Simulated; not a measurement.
# PaCl₅: Cl-35 nuclear quadrupole resonance

Cell: a COD entry, atoms as given.

Space group C2/c (No. 15); a = 7.9700, b = 11.3500, c = 8.3600 Å, β = 105.40°.

```
site  Wyckoff  site symmetry       x       y       z
  Pa       4e              2  0.5000  0.5717  0.2500
 Cl3       4e              2  0.5000  0.7885  0.2500
 Cl5       8f              1  0.3181  0.0637  0.3365
 Cl9       8f              1  0.4944  0.6290  0.5624
```

One atom of each set is listed; the run and its k-mesh use a cell of 12 atoms with edges of 6.93, 6.93, 8.36 Å.

Computed with an electronic-structure code: DFT, PBE, plane waves and PAW, scalar-relativistic, 420 eV cutoff, Γ-centred 5×5×4 k-points, Fermi–Dirac smearing 0.02 eV.

Cl-35: I = 3/2, Q = -81.12 mb (year-2017 value). Static lattice, zero field.

**Question.** Predict the zero-field Cl-35 lines of each site.

**Answer.** For I = 3/2 there is one line, ν = (|C_Q|/2)(1 + η²/3)^½.

```
site  atoms  V_zz (10²¹ V/m²)  C_Q (MHz)     η  line frequencies (MHz)
 Cl3      2              2.13      -4.18  0.03                    2.09
 Cl5      4              2.22      -4.35  0.60                    2.30
 Cl9      4              5.99      -11.8  0.46                    6.08
```

**Question.** And for ³⁷Cl (I = 3/2, Q = -63.93 mb) on Cl9?

**Answer.** C_Q scales with Q to -9.26 MHz, with lines at 4.79 MHz.

At Cl3 and Cl5 V_zz points along its bond to Pa (within 7°) in each case. At Cl9 V_zz runs parallel to the line that joins its two neighbours (within 3°).

The largest force is 0.7 eV/Å, so the atoms aren't at the calculated equilibrium and relaxing them would move these values. Without spin–orbit coupling the gradients at and beside Pa can be off by some per cent, at some sites by more.

Hardware: 1 thread of Arm Neoverse V2 (aarch64; 60 cores open to the job, memory cap 3.0 GiB, no GPU), a shared host with a load of 0.9 a core. Wall time 69 s, CPU time 69 s, peak memory 1 GiB.
